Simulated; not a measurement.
Compressing HfS: a fit and a missing row

HfS, P-6m2, a = 3.399 Å, c = 3.451 Å. The structure is a Materials Project entry; whether it is the stable form wasn't checked. The program: PBE, PAW, 420 eV, Γ-centred 12×12×12 mesh on 2 atoms, Gaussian smearing 0.10 eV; no spin polarisation. Shape and atoms are relaxed at each volume; pressure is positive in compression.

```
V (Å³/atom) P (GPa)
     16.225        ?
     16.743     4.85
     17.261     0.00
     17.779    -4.15
     18.296    -7.68
```

Task: Take V0 = 17.261 Å³/atom, fit the third-order Birch–Murnaghan form to the other rows, and predict the missing pressure.

Result: With the Eulerian strain f = ½[(V0/V)^(2/3) − 1] and y = P/[3f(1 + 2f)^(5/2)], the form is the line y = B0 + 1.5 B0 (B0′ − 4) f. Rows (f, y): 0.01026, 149.8; -0.00976, 148.9; -0.01904, 148.2. Means f = -0.006180, y = 148.97; Σ(Δf)² = 0.0004485, ΣΔfΔy = 0.02380; the slope is their ratio. y = 149.3 + 53.06 f GPa, so B0 = 149.3 GPa and B0′ = 4 + 2 × (53.06)/(3 × 149.3) = 4.24. At V = 16.225, f = 0.02106, y = 150.42 and P = 10.54 GPa. The run gave 10.52 GPa, so the fit is 0.02 GPa too high, a small miss on the scale of the series. The form still works here, 33 % of the fitted range beyond its end.

Spin–orbit coupling is left out, which can shift energies with elements as heavy as these.

Wall times with 2 atoms in the input, where recorded: PBE fixed-volume relaxation (4 runs), 33 to 45 s each on one thread of Intel Xeon at 2.7 GHz; PBE cell relaxation, 92 s on one thread of AMD EPYC 7571. The times give a sense of scale, and aren't a controlled comparison. The hosts were shared with other jobs. The program was a development build.
